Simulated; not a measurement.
YCuO2: do energies and stresses tell the same story?

Method: DFT r2SCAN, scalar-relativistic, plane waves, PAW.

Plane waves to 500 eV, a k mesh through Γ of 9×9×9 on the computed 4-atom cell and Gaussian smearing (0.02 eV); no spin polarisation.

Relaxed cell: R-3m, a = 3.532 Å, b = 3.532 Å, c = 17.001 Å, α = 90.00°, β = 90.00°, γ = 120.00°, 4 atoms in the primitive cell. Whether it is the stable form of this composition wasn't checked.

Energies at zero smearing and pressures from the stress tensor, at volumes with shape and atoms relaxed:
| V (Å³/atom) | E − E(first) (meV/atom) | P (GPa) |
| --- | --- | --- |
| 14.391 | 0.00 | 8.72 |
| 14.851 | -18.09 | 4.04 |
| 15.310 | -23.74 | 0.01 |
| 15.769 | -18.70 | -3.44 |
| 16.228 | -4.46 | -6.41 |

Task: Check P = −dE/dV between neighbouring volumes, and get the bulk modulus from the pressures alone.

Result: With 1 eV/Å³ = 160.2 GPa:
```json
{"middle V (Å³/atom)": "14.621", "−ΔE/ΔV (GPa)": "6.312", "mean P (GPa)": "6.379"}
{"middle V (Å³/atom)": "15.080", "−ΔE/ΔV (GPa)": "1.971", "mean P (GPa)": "2.025"}
{"middle V (Å³/atom)": "15.540", "−ΔE/ΔV (GPa)": "-1.759", "mean P (GPa)": "-1.717"}
{"middle V (Å³/atom)": "15.999", "−ΔE/ΔV (GPa)": "-4.966", "mean P (GPa)": "-4.925"}
```

The two differ by 0.07 GPa at most. The mean of two end pressures misses the average over a step by about ΔV² P″/12, up to 0.06 GPa here; with that taken off 0.01 GPa remains. Around V = 15.310 Å³/atom, the two neighbours give B = −V ΔP/ΔV = 15.310 × 7.48 / 0.919 = 124.7 GPa, against B0 = 124.0 GPa from the Birch–Murnaghan fit of the energies.

A ferromagnetic start lost its moments in a first run, so spin was left out; other magnetic orders weren't tried.

Wall-clock times with 4 atoms in the input, where recorded: r2SCAN cell relaxation, 71 s; r2SCAN single point, 79 s; r2SCAN fixed-volume relaxation (4 runs), 76 to 84 s each. They ran on one thread (processor not recorded). The times give a sense of scale, and aren't a controlled comparison. The program was a development build.
